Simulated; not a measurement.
# Ti3AlN: tests of the settings

One table from this session's results is given with a row withheld; the runs are named, their logs left out.

Computed with an electronic-structure code (DFT PBE, scalar-relativistic, plane waves, PAW for the base; runs at other levels say so in their headings and inputs, unless a step's input says otherwise).

### Starting point

Symmetry: Pm-3m, No. 221, cubic system. Conventional cell: a = 4.117 Å, b = 4.117 Å, c = 4.117 Å, α = 90.00°, β = 90.00°, γ = 90.00°. Around Ti (site symmetry 4/mmm) lie 2 N at 2.06 Å. Al (site symmetry m-3m) has 12 Ti at 2.91 Å as nearest neighbours. Around N (site symmetry m-3m) lie 6 Ti at 2.06 Å.

Structure file:

```
Ti Al N
1.0
     4.11701    0.00000    0.00000
     0.00000    4.11701    0.00000
     0.00000    0.00000    4.11701
Ti Al N
3 1 1
Direct
  0.50000 0.00000 0.50000
  0.50000 0.50000 0.00000
  0.00000 0.50000 0.50000
  0.00000 0.00000 0.00000
  0.50000 0.50000 0.50000
```

The structure comes from the Materials Project (structure only); it is used as listed.

The first run:

File input.yaml:

```yaml
crystal:
  lattice:
    - [4.1170085867, 0.0, 0.0]
    - [0.0, 4.1170085867, 0.0]
    - [0.0, 0.0, 4.1170085867]
  atoms:
    - { symbol: Ti, position: [0.5, 0.0, 0.5], spin: 1.0 }
    - { symbol: Ti, position: [0.5, 0.5, 0.0], spin: 1.0 }
    - { symbol: Ti, position: [0.0, 0.5, 0.5], spin: 1.0 }
    - { symbol: Al, position: [0.0, 0.0, 0.0] }
    - { symbol: "N", position: [0.5, 0.5, 0.5] }
basis:
  ecutwfc: 420
kpoints:
  mp_grid: { grid: [4, 4, 4] }
hamiltonian:
  xc: pbe
scf:
  occupations: { method: gaussian, width: 0.1 }
output:
  forces: true
  stress: true
  eigenvalues: true
  populations: true
magnetization:
  spin_polarized: true
```

Command:

```sh
> dft run input.yaml --threads 1 --pin off --max-ram 2560MiB --backend cpu --events-out ev --progress --plain --runs-dir out
```

Steps of the session up to this table: Probe: one point at the start; The base run; Relaxation, functional: LDA; Relaxing with functional PBEsol; Relaxing with functional PBE; Relaxation, functional: r2SCAN.

One of the session's tables, all rows but one given; the rest of the session is left out.

```
functional  a (Å)  volume (Å³/atom)
       LDA  4.051             13.29
    PBEsol  4.086             13.65
       PBE  4.127             14.05
    r2SCAN      ?                 ?
```

Q: Estimate the row for r2SCAN from the others.

**Answer.** a (Å): 4.112; volume (Å³/atom): 13.90. In the column «a (Å)» it lies between PBEsol (4.086) and PBE (4.127).

The times were taken beside other jobs on the same host; read them as orders of magnitude.

To keep in mind: Warnings in the runs' records: seeded moment not kept.

Wall-clock times with 5 atoms in the input, where recorded: PBE single point (2 runs), 5.3 to 11 s each; PBEsol cell relaxation, 20 s; PBE cell relaxation, 22 s; r2SCAN cell relaxation, 34 s; LDA cell relaxation, 37 s. They ran on one thread of Intel Xeon Platinum 8259CL (Skylake/Cascade Lake) or Intel Xeon Platinum 8488C (Sapphire Rapids). The times give a sense of scale, and aren't a controlled comparison. The machines were shared, so the times are rough. The program was a development build.
